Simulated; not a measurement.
## Sensitivity of the gradients in Ca4Mg3H14 to the input

Cell: a Materials Project structure (computed, not necessarily an observed phase).

Space group P-62m (No. 189); a = 6.2395, c = 6.8603 Å, γ = 120.00°.

```
site  Wyckoff  site symmetry       x       y       z
 Ca1       2e            3.m  0.0000  0.0000  0.7351
 Ca3       2d           -6..  0.6667  0.3333  0.5000
  Mg       3f            m2m  0.4463  0.4463  0.0000
  H8       6i            ..m  0.3887  0.3887  0.7237
 H14       3g            m2m  0.7372  0.7372  0.5000
 H17       3f            m2m  0.7707  0.7707  0.0000
 H20       2c           -6..  0.6667  0.3333  0.0000
```

One atom of each set is listed.

Reference run. Level of theory: DFT, PBE, plane waves and PAW, scalar-relativistic, 420 eV cutoff, Γ-centred 5×5×4 k-points, Fermi–Dirac smearing 0.02 eV.

(1) The input is changed as follows: `hamiltonian.xc`: pbe → rpbe; `scf.n_extra_bands`: not typed → 16. What happens to V_zz (10²¹ V/m²) and η?

## Answers

(1) 

```
site  V_zz reference  η reference  V_zz changed  η changed
 Ca1           -1.33         0.00         -1.30       0.00
 Ca3            2.45         0.00          2.43       0.00
  Mg            1.79         0.24          1.83       0.24
  H8            0.30         0.08          0.30       0.08
 H14            0.13         0.05          0.13       0.06
 H17            0.21         0.69          0.22       0.69
 H20           -0.72         0.00         -0.73       0.00
```

The largest change of V_zz is on Mg, from 1.79 to 1.83. In per cent, |V_zz| changes by -2 to -1 on Ca, +2 on Mg, +1 on H (all sites that start above 0.5). SCF iterations: 6 and 6.

Run times: of two timed runs behind this (inputs of 21 atoms), the shorter needed 19 s of wall time and the longer 21 s, on one thread of Arm Neoverse V2. Launch command: `dft run input.yaml --threads 1 --pin off --max-ram 2560MiB --backend cpu --events-out ev --progress --plain --runs-dir out`. The hosts were shared, and the program was a development build.
